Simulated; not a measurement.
**AgI: pressure against volume**

One table from this session's results is given with a row withheld; the runs are named, their logs left out.

Program: an electronic-structure code. Level of theory: DFT LDA, scalar-relativistic. These are calculated values, not measurements.

### The structure to begin with

It takes space group P4/nmm (No. 129, tetragonal). Conventional cell: a = 4.580 Å, b = 4.580 Å, c = 6.000 Å, α = 90.00°, β = 90.00°, γ = 90.00°. Ag (site symmetry -4m2) has 4 I at 2.91 Å and 4 Ag at 3.24 Å in its first shell of neighbours. Around I (site symmetry 4mm) lie 4 Ag at 2.91 Å.

Structure file:

```
CELL_PARAMETERS angstrom
4.58000 0.00000 0.00000
0.00000 4.58000 0.00000
0.00000 0.00000 6.00000
ATOMIC_POSITIONS crystal
Ag 0.00000 0.00000 0.00000
Ag 0.50000 0.50000 0.00000
I 0.50000 0.00000 0.30000
I 0.00000 0.50000 0.70000
```

The cell is a deposited one (Crystallography Open Database entry 1509387); the temperature and pressure of the measurement aren't taken into account, and nothing was relaxed.

Atoms are numbered in the order of the input: Ag1, Ag2, I3, I4.

Set-up of the first run:

input.yaml reads:

```yaml
crystal:
  lattice:
    - [4.4865043779, 0.0, 0.0]
    - [0.0, 4.4865043779, 0.0]
    - [0.0, 0.0, 5.8775166523]
  atoms:
    - { symbol: Ag, position: [0.0, 0.0, 0.0] }
    - { symbol: Ag, position: [0.5, 0.5, 0.0] }
    - { symbol: I, position: [0.5, 0.0, 0.3] }
    - { symbol: I, position: [0.0, 0.5, 0.7] }
kpoints:
  mp_grid: { grid: [6, 6, 5] }
  band_path:
    path:
      - [0.0, 0.0, 0.0]
      - [0.0, 0.5, 0.0]
      - [0.5, 0.5, 0.0]
      - [0.0, 0.0, 0.0]
      - [0.0, 0.0, 0.5]
      - [0.0, 0.5, 0.5]
      - [0.5, 0.5, 0.5]
      - [0.0, 0.0, 0.5]
      - [0.0, 0.5, 0.0]
    npoints: 5
scf:
  occupations: { method: fermi_dirac, width: 0.02 }
hamiltonian:
  xc: lda
  pseudopotentials: { kind: all_electron, lapw: { basis_error: 0.001 } }
output:
  forces: true
  stress: true
  eigenvalues: true
```

Run with:

```sh
dft run input.yaml --threads 1 --pin off --max-ram 4096MiB --backend cpu --events-out ev --progress --plain --runs-dir out
```

Steps of the session up to this table: Volume × 0.94, LAPW; Volume × 0.94, PAW; Volume × 0.94, crystal datasets; Volume × 0.98, LAPW; Volume × 0.98, PAW; Volume × 0.98, crystal datasets; Volume × 1.01, LAPW; Volume × 1.01, PAW; Volume × 1.01, crystal datasets; Volume × 1.04, LAPW; Volume × 1.04, PAW; Volume × 1.04, crystal datasets.

One table of the session follows, with a row left open; its other results are not shown here.

```
          method  volume (Å³/atom)  pressure (GPa)  gap on the k mesh (eV)  largest force (eV/Å)
            LAPW            29.577           -2.02                    1.05                 0.282
            LAPW            30.835           -3.45                    1.06                 0.558
            LAPW            31.465           -4.03                    1.07                 0.677
            LAPW            31.779           -4.28                    1.07                 0.732
            LAPW            32.723           -4.95                    1.08                 0.882
             PAW            29.577           -2.03                    1.05                 0.284
             PAW            30.835           -3.46                    1.06                 0.560
             PAW            31.465               ?                       ?                     ?
             PAW            31.779           -4.29                    1.07                 0.734
             PAW            32.723           -4.95                    1.08                 0.884
crystal datasets            29.577           -2.02                    1.05                 0.282
crystal datasets            30.835           -3.46                    1.06                 0.558
crystal datasets            31.465           -4.03                    1.07                 0.677
crystal datasets            31.779           -4.29                    1.07                 0.732
crystal datasets            32.723           -4.95                    1.08                 0.882
```

Q: Estimate the row for PAW, 31.465 from the others.

**Answer.** pressure (GPa): -4.03; gap on the k mesh (eV): 1.07; largest force (eV/Å): 0.679.

Limits of these values: Warnings in the runs' records: gradients without spin orbit, crystal datasets made.

Run times: 15 timed runs behind this (inputs of 4 atoms) took 9.8 s to 1.9 min of wall time each (median 15 s), on one thread of Intel Xeon Platinum 8259CL (Skylake/Cascade Lake). The hosts were shared, and the program was a development build.
